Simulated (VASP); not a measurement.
Wanted: the native input for a VASP 6.6.1 run.

- Task: relaxation of cell and atoms
- Functional: PBEsol
- Potentials or basis: VASP PAW PBE potentials, release 64 (Sn_d, Ti_sv)
- Cutoff: 600 eV
- k mesh: 6 × 6 × 4
- Occupations: gaussian, width 0.02 eV
- Spin: no spin polarisation
- Ladder: gaps
- Further INCAR settings: ALGO = Normal; EDIFF = 1e-07; IBRION = 2; EDIFFG = -0.005; NSW = 40; ISIF = 3

The structure of Ti2Sn lies in POSCAR:

```
Ti2Sn
1.0
    4.6530000000      0.0000000000      0.0000000000
   -2.3265000000      4.0296162038      0.0000000000
    0.0000000000      0.0000000000      5.7000000000
Sn Ti
2 4
Direct
    0.6666666667      0.3333333333      0.7500000000
    0.3333333333      0.6666666667      0.2500000000
    0.0000000000      0.0000000000      0.5000000000
    0.0000000000      0.0000000000      0.0000000000
    0.6666666667      0.3333333333      0.2500000000
    0.3333333333      0.6666666667      0.7500000000
```

One way to write it, as run:

INCAR

```
SYSTEM = Ti2Sn
  ALGO = Normal
  EDIFF = 1E-7
  EDIFFG = -0.005
  ENCUT = 600
  GGA = PS
  IBRION = 2
  ISIF = 3
  ISMEAR = 0
  KPAR = 2
  LASPH = .TRUE.
  LCHARG = .FALSE.
  LREAL = .FALSE.
  LWAVE = .FALSE.
  NELM = 60
  NSW = 40
  PREC = Accurate
  SIGMA = 0.02
```

KPOINTS

```
k-points
0
G
  6 6 4
  0 0 0
```

Potentials or basis: VASP PAW PBE potentials, release 64 (Sn_d, Ti_sv).

The run is started by

```console
$ cat potpaw_PBE.64/Sn_d/POTCAR potpaw_PBE.64/Ti_sv/POTCAR > POTCAR
$ mpirun -np 2 vasp_std > vasp.out
```

Results of the run:

```json
{
  "Relaxed volume": "17.70 Å³/atom",
  "Relaxed cell": "a = 4.692 Å, b = 4.692 Å, c = 5.570 Å, α = 90.00°, β = 90.00°, γ = 120.00°",
  "Space group after relaxing (to 0.05 Å)": "P6_3/mmc (No. 194)",
  "Energy gained by relaxing": "8.0 meV/atom",
  "Ionic steps": "7",
  "Pressure after relaxing": "0.0 GPa",
  "Band gap on the k mesh": "0.02 eV, direct"
}
```

Caveat: the PAW data sets were made with another functional, which shifts forces and pressure a little; spin-orbit coupling is left out, which moves the levels of the heavy elements.

It took 6.6 min on 2 MPI ranks on Intel(R) Xeon(R) Platinum 8259CL CPU @ 2.50GHz (Skylake/Cascade Lake), with other jobs on the host, peak memory 0.32 GiB a rank.
